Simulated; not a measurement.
Na2Au: course of a relaxation

All numbers below come from an electronic-structure code, DFT PBEsol, scalar-relativistic, plane waves, PAW. Run with 420 eV cutoff, 8×8×8 k-mesh, Gaussian smearing of 0.10 eV, no spin polarisation.

What was changed: relaxed at 4 GPa.

Spin–orbit coupling is left out, which can shift energies with elements as heavy as these.

Command:

```bash
dft run input.yaml --threads 1 --pin off --max-ram 2560MiB --backend cpu --events-out ev --progress --plain --runs-dir out
```

Input:

```yaml
crystal:
  lattice:
    - [-3.4934161421, 3.4934161421, 2.6882056872]
    - [3.4934161421, -3.4934161421, 2.6882056872]
    - [3.4934161421, 3.4934161421, -2.6882056872]
  atoms:
    - { symbol: Na, position: [0.170164188, 0.670164188, 0.8403283759] }
    - { symbol: Na, position: [0.670164188, 0.829835812, 0.5] }
    - { symbol: Na, position: [0.829835812, 0.329835812, 0.1596716241] }
    - { symbol: Na, position: [0.329835812, 0.170164188, 0.5] }
    - { symbol: Au, position: [0.75, 0.75, 0.0] }
    - { symbol: Au, position: [0.25, 0.25, 0.0] }
basis:
  ecutwfc: 420
kpoints:
  mp_grid: { grid: [8, 8, 8] }
hamiltonian:
  xc: pbesol
scf:
  occupations: { method: gaussian, width: 0.1 }
output:
  forces: true
  stress: true
  eigenvalues: true
relax:
  adjacent_minimum: "off"
  f_tol: 0.008
  max_steps: 50
  cell: { stress_tol: 0.08, p_target: 4.0 }
```

F is the free energy. Steps run on the plane waves of an earlier cell, but the last one, and at times one on the way, on a freshly chosen basis, so a repeated geometry can differ a little in energy. The relaxation lowers the enthalpy F + PV at the target pressure, so F itself can rise.

Steps:

| step | F − F(1) (eV) | largest force component (eV/Å) | V (Å³/atom) | P (GPa) |
| --- | --- | --- | --- | --- |
| 1 | 0.0000 | 0.069 | 21.871 | 4.43 |
| 2 | -0.0260 | 0.014 | 21.930 | 3.80 |
| 3 | -0.0062 | 0.003 | 21.789 | 3.97 |
| 4 | -0.0062 | 0.003 | 21.789 | 3.97 |

Relaxed structure:

```xyz
6
Lattice="-3.4629 3.4629 2.7255 3.4629 -3.4629 2.7255 3.4629 3.4629 -2.7255" Properties=species:S:1:pos:R:3 pbc="T T T"
Na    4.6084    1.1455    0.0000
Na    2.3174    1.1455    2.7255
Na   -1.1455    2.3174    2.7255
Na    1.1455    2.3174    0.0000
Au    0.0000    0.0000    4.0883
Au    0.0000    0.0000    1.3628
```

It takes space group I4/mcm (No. 140, tetragonal). Conventional cell: a = 6.926 Å, b = 6.926 Å, c = 5.451 Å, α = 90.00°, β = 90.00°, γ = 90.00°. Around Na (site symmetry m2m) lie 4 Au at 2.92 Å and 3 Na at 3.19 to 3.24 Å. Around Au (site symmetry 422) lie 2 Au at 2.73 Å and 8 Na at 2.92 Å.

The run converged. It took 2.1 min on 1 thread of Arm Neoverse N1 (shared host), peak memory 0.54 GiB.